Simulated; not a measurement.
The system is GaP.

```
CELL_PARAMETERS angstrom
3.84172 0.00000 0.00000
-1.92086 3.32703 0.00000
0.00000 0.00000 6.33293
ATOMIC_POSITIONS crystal
Ga 0.33333 0.66667 0.00005
Ga 0.66667 0.33333 0.50005
P 0.33333 0.66667 0.37395
P 0.66667 0.33333 0.87395
```

Measurements of this composition are mostly on another form, of space group No. 216.

- Program: an electronic-structure code
- Task: relaxation of cell and atoms
- Functional: BHLYP
- Potentials or basis: built-in PAW
- Cutoff: 420 eV (not typed: the program's choice for these potentials)
- k mesh: 4 × 4 × 2
- Occupations: fermi-dirac, width 0.05 eV
- Spin: no spin polarisation

At the start: volume 20.24 Å³/atom.

Question: How do energy, volume and symmetry change on relaxing?

Answer: It ends after 6 steps and the volume is 20.73 Å³/atom (+2.4 %); space group P6_3mc (No. 186, to 0.05 Å).

Step by step:
```tsv
step	energy change (eV)	largest force (eV/Å)	volume (Å³)
1	0.0000	0.0028	80.94
2	-0.0124	0.0360	82.54
3	-0.0129	0.0011	82.95
4	-0.0130	0.0140	82.92
5	-0.0130	0.0013	82.91
6	-0.0143	0.0013	82.91
```

Final structure:
```yaml
crystal:
  lattice:
    - [3.87854, 0.00000, 0.00000]
    - [-1.93927, 3.35891, 0.00000]
    - [0.00000, 0.00000, 6.36442]
  atoms:
    - { symbol: Ga, position: [0.33333, 0.66667, 0.99973] }
    - { symbol: Ga, position: [0.66667, 0.33333, 0.49973] }
    - { symbol: P, position: [0.33333, 0.66667, 0.37427] }
    - { symbol: P, position: [0.66667, 0.33333, 0.87427] }
```

Caveat: the k mesh is coarse (spacing up to 0.50 Å⁻¹), so the values aren't converged, least of all with exact exchange; the plane-wave basis is chosen anew once the cell has moved, so the energies of steps on either side of that aren't comparable; the PAW data sets come from PBE, with cores solved anew for the run's functional, which leaves a small shift of forces and pressure.

Time and hardware: the BHLYP cell relaxation behind this (4 atoms in its input) took 84 s of wall time on 2 threads of Arm Neoverse V1, with a peak memory of 0.82 GiB. Launch command: `dft run input.yaml --threads 2 --pin off --max-ram 5632MiB --backend cpu --events-out ev --progress --plain --runs-dir out`. The host was shared, and the program was a development build.
